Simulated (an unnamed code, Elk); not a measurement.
**CsI: strain and displacement**

```
CELL_PARAMETERS angstrom
0.00000 3.90508 3.90508
3.90508 0.00000 3.90508
3.90508 3.90508 0.00000
ATOMIC_POSITIONS crystal
Cs 0.00000 0.00000 0.00000
I 0.50000 0.50000 0.50000
```

Atom numbers follow the list: Cs1, I2.

The cell is the one relaxed in the Materials Project (mp-614603), not relaxed further here; entries there can be hypothetical.

No spin–orbit coupling, which matters for the heavy atoms here.

All numbers below come from DFT, PBE, all-electron APW+lo, Dirac cores, scalar-relativistic bands (Elk 11.2.3 with local patches).

The runs use a Γ-centred 6×6×6 k mesh, Fermi–Dirac smearing of 0.0136 eV, R·Kmax = 8 on the mean sphere radius, lmax = 10, no spin polarisation; Elk's stock basis has no local orbital for empty d or f shells, so empty levels can lie too high; the unnamed code's LAPW agrees with Elk's plain run of this crystal within 0.15 eV in the gap (where the two part, Elk's levels and gaps are left out).

x, y and z are the Cartesian axes of the cell as listed; fractional coordinates follow a strain, and an engineering shear is twice the off-diagonal strain component.

Vzz stands for the principal value of largest size of the field-gradient tensor, whatever its axis.

No spin–orbit coupling: at heavy atoms the gradients can be off by tens of per cent for that reason.

**Question.** With this change (atom 2 (I) moved by (0.0404, 0.0404, 0.0404) Å), what becomes of the field gradients and gap?

**Answer.** Vzz in 10²¹ V/m²: Cs1 0 → 0.04 (η = 0.00), I2 0 → 0.01 (η = 0.00); gap on the k mesh 3.92 → 3.92 eV.

With x and y strained by +2 %, z held: Vzz in 10²¹ V/m²: Cs1 0 → -0.95 (η = 0.00), I2 0 → -0.47 (η = 0.00); gap on the k mesh 3.92 → 3.82 eV.

**Question.** With this change (xy engineering shear strain of -3 %), what becomes of the field gradients and gap?

**Answer.** Vzz in 10²¹ V/m²: Cs1 0 → 0.48 (η = 0.96), I2 0 → -0.53 (η = 0.96); gap on the k mesh 3.92 → 3.90 eV.

Wall-clock with 2 atoms in the input: unnamed code, 11 s, on one thread (processor not recorded). Time covers all that its run computed. The unnamed code was a development build.
